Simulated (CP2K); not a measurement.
Runs of CP2K 2026.2 on TlBiSe2. The structure is trigonal, space group R-3m (No. 166). The conventional cell has a = 4.282 Å, b = 4.282 Å, c = 22.755 Å, α = 90.00°, β = 90.00°, γ = 120.00°. Around Bi (site symmetry -3m) lie 6 Se at 2.97 Å. Tl (site symmetry -3m) has 6 Se at 3.28 Å as nearest neighbours. Se (site symmetry 3m) has 3 Bi at 2.97 Å and 3 Tl at 3.28 Å as nearest neighbours. The cell comes from a database or a generator and needn't be the stable form of this composition.

| potentials or basis | ADDED_MOS | gap on the mesh (eV) | pressure (GPa) | largest force (eV/Å) |
| --- | --- | --- | --- | --- |
| POTENTIAL_UZH Bi GTH-PBE-q5, Tl GTH-PBE-q13, Se GTH-PBE-q6; TZVP-MOLOPT-PBE-GTH basis | [14] | 0.18 | (b) | 0.17 |
| GTH_POTENTIALS Bi GTH-PBE-q5, Tl GTH-PBE-q13, Se GTH-PBE-q6; TZVP-MOLOPT-SR-GTH basis | [14] | 0.22 | 1.5 | 0.18 |
| POTENTIAL_UZH Bi GTH-PBE-q5, Tl GTH-PBE-q13, Se GTH-PBE-q6; ccGRB-D basis | [14] | 0.13 | (a) | 0.30 |
| GTH_POTENTIALS Bi GTH-PBE-q5, Tl GTH-PBE-q13, Se GTH-PBE-q6; DZVP-MOLOPT-SR-GTH basis | [14] | 0.16 | 1.5 | 0.16 |
| GTH_POTENTIALS Bi GTH-PBE-q5, Tl GTH-PBE-q13, Se GTH-PBE-q6; SZV-MOLOPT-SR-GTH basis | [6] | 0.01 | 5.1 | 0.52 |

Alike in all rows: task single point; level PBE; no spin polarisation; cell as given; k mesh 7 × 7 × 7; smearing fermi-dirac 0.05 eV.

Task: Estimate the missing entries.

Result: (a) 2.3; (b) 1.4.

Caveats: spin-orbit coupling is left out, which as a rule narrows the gap of such compounds by several tenths of an eV; an odd mesh through Γ misses points on the zone boundary, where band edges often lie; the basis of atomic orbitals isn't converged, which shifts pressures, moduli and gaps; a minimal basis gives rough bond lengths, pressures and levels (some runs).

A k mesh can miss the band edges, and the runs leave out spin-orbit coupling on Bi, Se, Tl.

Cost: 5 timed runs behind this (PBE single point; inputs of 4 atoms) took 96 s to 4.2 min of wall time each (median 2.8 min), on one thread of Intel Xeon Platinum 8259CL (Skylake/Cascade Lake). Launch command: `OMP_NUM_THREADS=1 cp2k.psmp -i tlbise2_scf.inp -o tlbise2_scf.out`. The hosts were shared, so the times are rough.
